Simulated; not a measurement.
## CsH, one cell by several methods

```xyz
2
Lattice="0.0000 3.1880 3.1880 3.1880 0.0000 3.1880 3.1880 3.1880 0.0000" Properties=species:S:1:pos:R:3 pbc="T T T"
Cs    0.0000    0.0000    0.0000
H     3.1880    3.1880    3.1880
```

Atom numbers follow the list: Cs1, H2.

The cell is COD entry 9008622, as deposited and not checked against the literature; nothing was relaxed.

No spin–orbit coupling, which matters for the heavy atoms here.

Levels of theory: DFT, PBEsol, PAW with the program's default frozen-core files, scalar-relativistic; DFT, PBEsol, all-electron LAPW, scalar-relativistic.

For PAW: a Γ-centred 8×8×8 k mesh, Fermi–Dirac smearing of 0.02 eV, cutoff 420 eV, no spin polarisation; the PAW files were made with PBE, and the program remakes their frozen cores for this functional. LAPW targets a basis error of 0.5 meV/atom. The runs share mesh, smearing and spin set-up. Plane-wave (PAW) pressures include the program's estimate of the Pulay term.

Stress and pressure are positive in compression.

Levels count from the top of the valence band.

```
                      quantity     PAW    LAPW
                pressure (GPa)   -0.52   -0.52
                 band gap (eV)   2.146   2.146
highest filled level at L (eV)   0.000   0.000
  lowest empty level at L (eV)   2.146   2.146
highest filled level at Γ (eV)  -1.777  -1.777
  lowest empty level at Γ (eV)   5.139   5.139
highest filled level at K (eV)  -0.778  -0.778
  lowest empty level at K (eV)   3.344   3.343
```

PAW's pressure differs from the LAPW value by about 0.01 GPa or less.

Cost: of two timed runs behind this (inputs of 2 atoms), the shorter took 2.1 s of wall time and the longer 2.6 s, on one thread (processor not recorded). The program was a development build.
